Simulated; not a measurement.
# BAs (F-43m): further runs

The runs below take BAs through band structure, single point, equation of state, with PBE, PBEsol.

All numbers are computed with an electronic-structure code; they aren't measurements. Logs are shortened: lines on timing, memory, paths and dates and some standing lists are left out, and cuts for length are marked.

**Experimental background.**

From “Basic Physical Properties of Cubic Boron Arsenide”, 2019, arxiv:1911.11281, for a bulk crystal of BAs: bulk modulus 148 GPa.

The results are compared with them further down.

## (1) The structure

It takes space group F-43m (No. 216, cubic). The conventional cell has a = 4.777 Å, b = 4.777 Å, c = 4.777 Å, α = 90.00°, β = 90.00°, γ = 90.00°. As (site symmetry -43m) is surrounded by 4 B at 2.07 Å. B (site symmetry -43m) is surrounded by 4 As at 2.07 Å.

## (2) Band structure, PBE

input.yaml reads:

```yaml
crystal:
  lattice:
    - [0.0, 2.3885, 2.3885]
    - [2.3885, 0.0, 2.3885]
    - [2.3885, 2.3885, 0.0]
  atoms:
    - { symbol: As, position: [0.75, 0.75, 0.75] }
    - { symbol: B, position: [0.0, 0.0, 0.0] }
hamiltonian:
  xc: pbe
  pseudopotentials: { kind: paw, source: dft }
kpoints:
  mp_grid: { grid: [10, 10, 10] }
  band_path:
    path:
      - [[0.0, 0.0, 0.0], [0.5, 0.0, 0.5], [0.5, 0.25, 0.75], [0.375, 0.375, 0.75], [0.0, 0.0, 0.0], [0.5, 0.5, 0.5], [0.625, 0.25, 0.625], [0.5, 0.25, 0.75], [0.5, 0.5, 0.5], [0.375, 0.375, 0.75]]
      - [[0.625, 0.25, 0.625], [0.5, 0.0, 0.5]]
    npoints: 14
scf:
  occupations: { method: fermi_dirac, width: 0.05 }
  n_extra_bands: 6
output:
  forces: true
  stress: true
  eigenvalues: true
  fatbands: false
```

Potentials or basis: built-in PAW earlier set.

Command:

```sh
$ dft run input.yaml --threads 2 --pin off --max-ram 5120MiB --backend cpu --events-out ev --progress --plain --runs-dir out
```

What it wrote:

```text
Warning: RAYON_NUM_THREADS=2 ignored (pool sized by the plan → 2); use --threads N
scf.n_extra_bands = 6 over 9 filled bands (N_el = 18.0): the run solves 15 bands
Engine: dft, x86_64-unknown-linux-gnu
Pseudopotentials: kind: paw
Pseudopotential: As, paw, valence charge 15, recommended cutoff 550 eV (normal), As.paw
Pseudopotential: B, paw, valence charge 3, recommended cutoff 710 eV (normal), B.paw
Functional definition: PBE
  parameter kappa = 0.804
  parameter beta = 0.06672455060314922
  exchange = pbe_x(kappa = kappa, mu = beta*pi^2/3)
  correlation = pbe_c(beta = beta)
Crystal: 2 atoms, lattice volume = 27.252 Å³
Basis set: ecut = 710 eV, 1211 PW (Γ), exchange–correlation on 60×60×60 points (8 copies of the dense FFT grid, shifted against one another)
Bands: 15, of which v1, the nominal top of the filled ones, is band 9 counted from 1 (8 counted from 0)
Symmetry: 24 space group operations
Space group: F-43m (ITA 216), of the structure as read, at distance tolerance 3.0e-5 Å
k-points: 47 of 1000 (time reversal used)
Non-local potential: As, projectors of the file, l = 0: 2, l = 1: 2, l = 2: 3, l = 3: 1
Non-local potential: B, projectors of the file, l = 0: 3, l = 1: 2
PAW form: soft (Blöchl's): semilocal exchange-correlation on the pseudo side does not see the compensation charge
PAW one-centre angular grid: As, 590 points (default); XC on 64 Gauss nodes
PAW one-centre angular grid: B, 110 points (default); XC on 64 Gauss nodes
Initial density: superposition of atomic densities (chi_scale 0.1, normalization cell, long waves kept (reshape's long-wave potential 0.00 eV rms))
Initial wavefunctions: pseudopotential atomic-orbital guess
Functional: x = pbe(κ = 0.804, μ = 0.2195149727645171), c = pbe(β = 0.06672455060314922)
SCF iter   1: F=—  HF=-5012.807074 eV  |F-HF|=—  |Δ(HF+E_count)|=         —  Δρ=7.75e-2  dr2=2.15e0  ethr=3.10e-3  ⟨swp⟩=6.0  Hψ=3978  notcnv=0  defer=1
preconditioner: auto → none  [insulator: Δε(μ)=1.758 eV  Ē_g=14.688 eV  σ=0.050 eV  W_gap=1.00  n_scr=8 (ndim 8)  ℏωp=20.1 eV  f_vac=0.000  D(μ)=0.00/eV (n_scr^D=0)  ε∞_Penn≈2.9]
SCF iter   2: F=—  HF=-5012.177780 eV  |F-HF|=—  |Δ(HF+E_count)|=   6.29e-1  Δρ=2.71e-2  dr2=1.55e-1  ethr=3.10e-3  ⟨swp⟩=3.0  Hψ=1600  notcnv=0  defer=77
SCF iter   3: F=—  HF=-5012.140359 eV  |F-HF|=—  |Δ(HF+E_count)|=   3.74e-2  Δρ=1.16e-2  dr2=2.41e-2  ethr=8.62e-4  ⟨swp⟩=2.3  Hψ=1015  notcnv=0  defer=77
SCF iter   4: F=—  HF=-5012.138393 eV  |F-HF|=—  |Δ(HF+E_count)|=   1.97e-3  Δρ=4.67e-3  dr2=4.81e-3  ethr=1.34e-4  ⟨swp⟩=3.0  Hψ=1076  notcnv=0  defer=77
SCF iter   5: F=—  HF=-5012.137302 eV  |F-HF|=—  |Δ(HF+E_count)|=   1.09e-3  Δρ=1.05e-3  dr2=2.36e-4  ethr=2.67e-5  ⟨swp⟩=2.1  Hψ=1054  notcnv=0  defer=77
SCF iter   6: F=—  HF=-5012.137292 eV  |F-HF|=—  |Δ(HF+E_count)|=   1.05e-5  Δρ=1.25e-4  dr2=3.46e-6  ethr=1.31e-6  ⟨swp⟩=2.5  Hψ=947  notcnv=0  defer=77
SCF iter   7: F=—  HF=-5012.137291 eV  |F-HF|=—  |Δ(HF+E_count)|=   2.85e-7  Δρ=7.48e-6  dr2=1.33e-8  ethr=5.56e-10  ⟨swp⟩=8.2  Hψ=3888  notcnv=0
SCF iter   8: F=-5012.137291 eV  HF=-5012.137291 eV  |F-HF|=5.46e-11  |Δ(HF+E_count)|=   2.17e-8  Δρ=3.76e-7  dr2=4.35e-11  ethr=7.40e-11  ⟨swp⟩=2.2  Hψ=2229  notcnv=0
SCF 1 converged in 8 iterations: F = -5012.137291 eV  dr2 = 4.35e-11
NSCF: frozen V_eff on 142 k-points
SCF converged after 8 iterations
Free energy (F): -5012.137291 eV
Harris-Foulkes:  -5012.137291 eV  (|F-HF|=5.46e-11)
Internal energy: -5012.137291 eV  (E = F + TS)
E sigma→0 (E₀):  -5012.137291 eV
Entropy (-TS):   -0.000000 eV (-0.000 meV/atom)
Fermi energy:    11.629782 eV
--- Per-component energies (eV) ---
  E_band       = -211.649292
  E_kinetic    = 211.903161
  E_local      = -2427.614894  (includes V_loc(G=0)·N_el)
  E_nonlocal   = 17.776470
  E_hartree    = 951.303859
  E_xc         = -167.729217
  E_vxc        = -130.675791  (∫ρ·V_xc dr)
  E_paw        = -1872.001685  (= ΣΔE_a)
  E_vpaw       = 214.354138  (= ΣTr[D̂ρ^β])
  E_aug_tail   = 0.000011  (compensation charges beyond the density's cutoff)
  E_ewald      = -1725.774997
  E_smearing   = -0.000000  (= −TS)
  E_closure    = -0.000000  (closes the sum)
  Σ components = -5012.137291   (vs F -5012.137291, Δ=0.00e0)
--- Forces (eV/Å), atoms counted from 1 ---
  atom   1  As     0.00000000    -0.00000000    -0.00000000
  atom   2  B     -0.00000000    -0.00000000     0.00000000
  max |Σ_I F_I| component: 4.44e-16 eV/Å
--- Stress (GPa, compression-positive) ---
        2.733567      -0.000000      -0.000000
       -0.000000       2.733567       0.000000
        0.000000       0.000000       2.733567
  P = ⅓ Tr σ = 2.7336 GPa (27.336 kbar)
--- Band table (eV; the first three rows and the last of 47) ---
  k-point 0: bands = ["-24.7648", "-24.7648", "-24.7648", "-24.7430", "-24.7430", "-4.3453", "11.0541", "11.0541", "11.0541", "14.3377", "14.3377", "14.3377", "15.7371", "20.6448", "24.1882"]
  k-point 1: bands = ["-24.7645", "-24.7641", "-24.7641", "-24.7430", "-24.7430", "-4.1812", "9.6602", "10.7532", "10.7532", "14.4833", "14.7351", "14.7351", "16.6132", "21.2882", "23.0602"]
  k-point 2: bands = ["-24.7637", "-24.7622", "-24.7622", "-24.7427", "-24.7427", "-3.6973", "7.2976", "10.1796", "10.1796", "14.2667", "15.4538", "15.4538", "18.2436", "22.2905", "22.3209"]
  k-point 46: bands = ["-24.7632", "-24.7558", "-24.7493", "-24.7461", "-24.7395", "-0.0235", "2.9458", "5.7034", "5.9569", "15.5925", "15.9248", "18.8910", "19.0037", "23.4093", "26.6655"]
```

Run time: 3.2 s. Hardware: 2 threads of AMD EPYC 7B13 (Zen 3), shared host; peak memory 0.39 GiB.

Results:

- Free energy: -5012.1373 eV
- Pressure: 2.7 GPa
- Band gap on the k mesh: 1.19 eV, indirect (least direct gap 3.28 eV)
- Band gap along the path: 1.19 eV, indirect (least direct gap 3.28 eV)

Levels at the corners of the path, in eV from the valence-band top:
| point | band 5 | band 6 | band 7 | band 8 | band 9 | band 10 | band 11 | band 12 | band 13 | band 14 |
| --- | --- | --- | --- | --- | --- | --- | --- | --- | --- | --- |
| Γ | -35.80 | -15.40 | 0.00 | 0.00 | 0.00 | 3.28 | 3.28 | 3.28 | 4.68 | 9.59 |
| X | -35.79 | -11.22 | -8.52 | -4.07 | -4.07 | 1.44 | 1.45 | 11.40 | 11.40 | 12.88 |
| W | -35.79 | -11.06 | -8.05 | -5.48 | -5.19 | 5.27 | 5.95 | 6.82 | 7.05 | 12.35 |
| K | -35.79 | -11.26 | -8.14 | -5.94 | -3.48 | 2.05 | 5.56 | 9.24 | 9.78 | 10.64 |
| Γ | -35.80 | -15.40 | 0.00 | 0.00 | 0.00 | 3.28 | 3.28 | 3.28 | 4.68 | 9.59 |
| L | -35.79 | -12.53 | -8.78 | -1.82 | -1.82 | 2.69 | 4.80 | 4.80 | 8.89 | 12.73 |
| U | -35.79 | -11.26 | -8.14 | -5.94 | -3.48 | 2.05 | 5.56 | 9.24 | 9.78 | 10.64 |
| W | -35.79 | -11.06 | -8.05 | -5.48 | -5.19 | 5.27 | 5.95 | 6.82 | 7.05 | 12.35 |
| L | -35.79 | -12.53 | -8.78 | -1.82 | -1.82 | 2.69 | 4.80 | 4.80 | 8.89 | 12.73 |
| K | -35.79 | -11.26 | -8.14 | -5.94 | -3.48 | 2.05 | 5.56 | 9.24 | 9.78 | 10.64 |
| U | -35.79 | -11.26 | -8.14 | -5.94 | -3.48 | 2.05 | 5.56 | 9.24 | 9.78 | 10.64 |
| X | -35.79 | -11.22 | -8.52 | -4.07 | -4.07 | 1.44 | 1.45 | 11.40 | 11.40 | 12.88 |

PBE gaps usually lie below the measured ones, often by a third to a half.

## (3) Single point, PBE, 12.81 Å³/atom (volume scaled by 0.94)

input.yaml reads:

```yaml
crystal:
  lattice:
    - [0.0, 2.3397414207, 2.3397414207]
    - [2.3397414207, 0.0, 2.3397414207]
    - [2.3397414207, 2.3397414207, 0.0]
  atoms:
    - { symbol: As, position: [0.75, 0.75, 0.75] }
    - { symbol: B, position: [0.0, 0.0, 0.0] }
hamiltonian:
  xc: pbe
  pseudopotentials: { kind: nc, accuracy: standard }
kpoints:
  mp_grid: { grid: [10, 10, 10] }
scf:
  occupations: { method: fermi_dirac, width: 0.05 }
output:
  forces: true
  stress: true
  eigenvalues: true
```

Potentials or basis: PseudoDojo standard (PBE files).

Command:

```sh
$ dft run input.yaml --threads 2 --pin off --max-ram 5120MiB --backend cpu --events-out ev --progress --plain --runs-dir out
```

What it wrote:

```text
Warning: RAYON_NUM_THREADS=2 ignored (pool sized by the plan → 2); use --threads N
Engine: dft, x86_64-unknown-linux-gnu
Pseudopotentials: kind: nc
Pseudopotential: As, nc, valence charge 15, recommended cutoff 1142.878222 eV (normal), As.nc.paw (PseudoDojo's, or run here from an input of PseudoDojo's; its table is named by hamiltonian.pseudopotentials.accuracy)
Pseudopotential: B, nc, valence charge 3, recommended cutoff 1034.032677 eV (normal), B.nc.paw (PseudoDojo's, or run here from an input of PseudoDojo's; its table is named by hamiltonian.pseudopotentials.accuracy)
Functional definition: PBE
  parameter kappa = 0.804
  parameter beta = 0.06672455060314922
  exchange = pbe_x(kappa = kappa, mu = beta*pi^2/3)
  correlation = pbe_c(beta = beta)
Crystal: 2 atoms, lattice volume = 25.617 Å³
Basis set: ecut = 1142.878222 eV, 2229 PW (Γ), exchange–correlation on 80×80×80 points (8 copies of the dense FFT grid, shifted against one another)
Bands: 13, of which v1, the nominal top of the filled ones, is band 9 counted from 1 (8 counted from 0)
Symmetry: 24 space group operations
Space group: F-43m (ITA 216), of the structure as read, at distance tolerance 2.9e-5 Å
k-points: 47 of 1000 (time reversal used)
Non-local potential: As, projectors of the file, l = 0: 2, l = 1: 2, l = 2: 2
Non-local potential: B, projectors of the file, l = 0: 2, l = 1: 2
Initial density: superposition of atomic densities (chi_scale 0.1, normalization cell, long waves kept (reshape's long-wave potential 0.00 eV rms))
Initial wavefunctions: pseudopotential atomic-orbital guess
Functional: x = pbe(κ = 0.804, μ = 0.2195149727645171), c = pbe(β = 0.06672455060314922)
SCF iter   1: F=—  HF=-2967.002690 eV  |F-HF|=—  |Δ(HF+E_count)|=         —  Δρ=8.72e-2  dr2=2.51e0  ethr=3.10e-3  ⟨swp⟩=6.1  Hψ=3829  notcnv=0
preconditioner: auto → none  [insulator: Δε(μ)=1.801 eV  Ē_g=12.970 eV  σ=0.050 eV  W_gap=1.00  n_scr=8 (ndim 8)  ℏωp=20.8 eV  f_vac=0.000  D(μ)=0.00/eV (n_scr^D=0)  ε∞_Penn≈3.6]
SCF iter   2: F=—  HF=-2966.250353 eV  |F-HF|=—  |Δ(HF+E_count)|=   7.52e-1  Δρ=2.66e-2  dr2=1.48e-1  ethr=3.10e-3  ⟨swp⟩=3.0  Hψ=1498  notcnv=0
SCF iter   3: F=—  HF=-2966.222473 eV  |F-HF|=—  |Δ(HF+E_count)|=   2.79e-2  Δρ=1.16e-2  dr2=2.17e-2  ethr=8.20e-4  ⟨swp⟩=3.0  Hψ=981  notcnv=0
SCF iter   4: F=—  HF=-2966.221734 eV  |F-HF|=—  |Δ(HF+E_count)|=   7.39e-4  Δρ=4.91e-3  dr2=4.55e-3  ethr=1.20e-4  ⟨swp⟩=1.0  Hψ=611  notcnv=0
SCF iter   5: F=—  HF=-2966.221354 eV  |F-HF|=—  |Δ(HF+E_count)|=   3.80e-4  Δρ=1.02e-3  dr2=2.09e-4  ethr=2.53e-5  ⟨swp⟩=1.1  Hψ=635  notcnv=0
SCF iter   6: F=—  HF=-2966.221364 eV  |F-HF|=—  |Δ(HF+E_count)|=   1.02e-5  Δρ=9.80e-5  dr2=2.25e-6  ethr=1.16e-6  ⟨swp⟩=2.0  Hψ=799  notcnv=0
SCF iter   7: F=—  HF=-2966.221364 eV  |F-HF|=—  |Δ(HF+E_count)|=   4.25e-7  Δρ=3.46e-5  dr2=1.94e-7  ethr=1.25e-8  ⟨swp⟩=2.0  Hψ=799  notcnv=0
SCF iter   8: F=-2966.221364 eV  HF=-2966.221364 eV  |F-HF|=7.00e-11  |Δ(HF+E_count)|=   3.40e-8  Δρ=2.70e-6  dr2=4.82e-10  ethr=5.56e-10  ⟨swp⟩=6.0  Hψ=2929  notcnv=0
SCF 1 converged in 8 iterations: F = -2966.221364 eV  dr2 = 4.82e-10
SCF converged after 8 iterations
Free energy (F): -2966.221364 eV
Harris-Foulkes:  -2966.221364 eV  (|F-HF|=7.00e-11)
Internal energy: -2966.221364 eV  (E = F + TS)
E sigma→0 (E₀):  -2966.221364 eV
Entropy (-TS):   -0.000000 eV (-0.000 meV/atom)
Fermi energy:    12.919562 eV
--- Per-component energies (eV) ---
  E_band       = -192.022027
  E_kinetic    = 2133.758159
  E_local      = -2042.526584  (includes V_loc(G=0)·N_el)
  E_nonlocal   = -1423.309902
  E_hartree    = 809.233371
  E_xc         = -681.637464
  E_vxc        = -478.410383  (∫ρ·V_xc dr)
  E_ewald      = -1761.738944
  E_smearing   = -0.000000  (= −TS)
  E_closure    = -0.000000  (closes the sum)
  Σ components = -2966.221364   (vs F -2966.221364, Δ=0.00e0)
--- Forces (eV/Å), atoms counted from 1 ---
  atom   1  As     0.00000000     0.00000000     0.00000000
  atom   2  B     -0.00000000     0.00000000     0.00000000
  max |Σ_I F_I| component: 2.78e-16 eV/Å
--- Stress (GPa, compression-positive) ---
       12.738193       0.000000      -0.000000
        0.000000      12.738193       0.000000
       -0.000000       0.000000      12.738193
  P = ⅓ Tr σ = 12.7382 GPa (127.382 kbar)
--- Band table (eV; the first three rows and the last of 47) ---
  k-point 0: bands = ["-23.6455", "-23.6455", "-23.6455", "-23.6199", "-23.6199", "-3.6053", "12.3706", "12.3706", "12.3706", "15.7460", "15.7460", "15.7460", "17.8607"]
  k-point 1: bands = ["-23.6451", "-23.6446", "-23.6446", "-23.6198", "-23.6198", "-3.4317", "10.9373", "12.0482", "12.0482", "16.0064", "16.1701", "16.1702", "18.6132"]
  k-point 2: bands = ["-23.6441", "-23.6423", "-23.6423", "-23.6195", "-23.6195", "-2.9187", "8.4727", "11.4394", "11.4394", "15.8967", "16.9219", "16.9219", "20.0899"]
  k-point 46: bands = ["-23.6434", "-23.6341", "-23.6263", "-23.6235", "-23.6155", "1.0745", "3.9675", "6.6508", "6.9107", "16.9547", "17.4333", "20.5953", "20.6472"]
```

Wall time 1.9 s (2 threads of AMD EPYC 7B13 (Zen 3), shared host); peak memory 0.41 GiB.

Results:

```
Free energy            : -2966.2214 eV
Pressure               : 12.7 GPa
Band gap on the k mesh : 1.13 eV, indirect (least direct gap 3.38 eV)
```

(Continued in part 2 of 2.)
